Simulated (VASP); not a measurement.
Wanted: the native input for a VASP 6.6.1 run.

```
Task                   : band structure
Functional             : PBE
Potentials or basis    : VASP PAW PBE potentials, release 54 (Ti, Si)
Cutoff                 : 600 eV
k mesh                 : 7 × 10 × 10
Occupations            : fermi-dirac, width 0.05 eV
Spin                   : no spin polarisation
Further INCAR settings : ALGO = Normal; EDIFF = 1e-06
```

The structure of TiSi lies in POSCAR:

```
TiSi
1.0
    3.7989490000      0.0000000000      0.0000000000
    0.0000000000      1.8066970000      2.1394810000
    0.0000000000     -1.8066970000      2.1394810000
Ti Si
1 1
Direct
    0.0000000000      0.0448360000      0.0448360000
    0.5000000000      0.5566640000      0.5566640000
```

The cell comes from a database or a generator and needn't be the stable form of this composition.

The input as run:

INCAR

```
PREC = Accurate
ENCUT = 600
EDIFF = 1E-6
ISMEAR = -1
SIGMA = 0.05
LREAL = False
LASPH = True
NELM = 80
ALGO = Normal
ISIF = 2
LWAVE = False
LCHARG = False
LMAXMIX = 4
GGA = PE
```

KPOINTS

```
Automatic mesh
0
Gamma
  7 10 10
```

KPOINTS_OPT

```
path GXSRAZGYX1A1TY,ZT
20
line-mode
reciprocal
 0.0000000000  0.0000000000  0.0000000000  G
 0.0000000000  0.4282763720 -0.4282763720  X

 0.0000000000  0.4282763720 -0.4282763720  X
 0.0000000000  0.0000000000 -0.5000000000  S

 0.0000000000  0.0000000000 -0.5000000000  S
-0.5000000000  0.0000000000 -0.5000000000  R

-0.5000000000  0.0000000000 -0.5000000000  R
-0.5000000000  0.4282763720 -0.4282763720  A

-0.5000000000  0.4282763720 -0.4282763720  A
-0.5000000000  0.0000000000  0.0000000000  Z

-0.5000000000  0.0000000000  0.0000000000  Z
 0.0000000000  0.0000000000  0.0000000000  G

 0.0000000000  0.0000000000  0.0000000000  G
 0.0000000000 -0.5000000000 -0.5000000000  Y

 0.0000000000 -0.5000000000 -0.5000000000  Y
 0.0000000000 -0.4282763720 -0.5717236280  X1

 0.0000000000 -0.4282763720 -0.5717236280  X1
-0.5000000000 -0.4282763720 -0.5717236280  A1

-0.5000000000 -0.4282763720 -0.5717236280  A1
-0.5000000000 -0.5000000000 -0.5000000000  T

-0.5000000000 -0.5000000000 -0.5000000000  T
 0.0000000000 -0.5000000000 -0.5000000000  Y

-0.5000000000  0.0000000000  0.0000000000  Z
-0.5000000000 -0.5000000000 -0.5000000000  T
```

Potentials or basis: VASP PAW PBE potentials, release 54 (Ti, Si).

Run with:

```console
$ cat potpaw_PBE.54/Ti/POTCAR potpaw_PBE.54/Si/POTCAR > POTCAR
$ mpirun -np 1 vasp_std > vasp.out
```

Results of the run:

The pressure is -0.6 GPa and the largest force is 0.045 eV/Å. The band gap along the path is none (metal or under the smearing width).

Run time: 28 s on 1 thread of Intel(R) Xeon(R) Platinum 8488C (Sapphire Rapids) (shared host), peak memory 0.2 GiB.
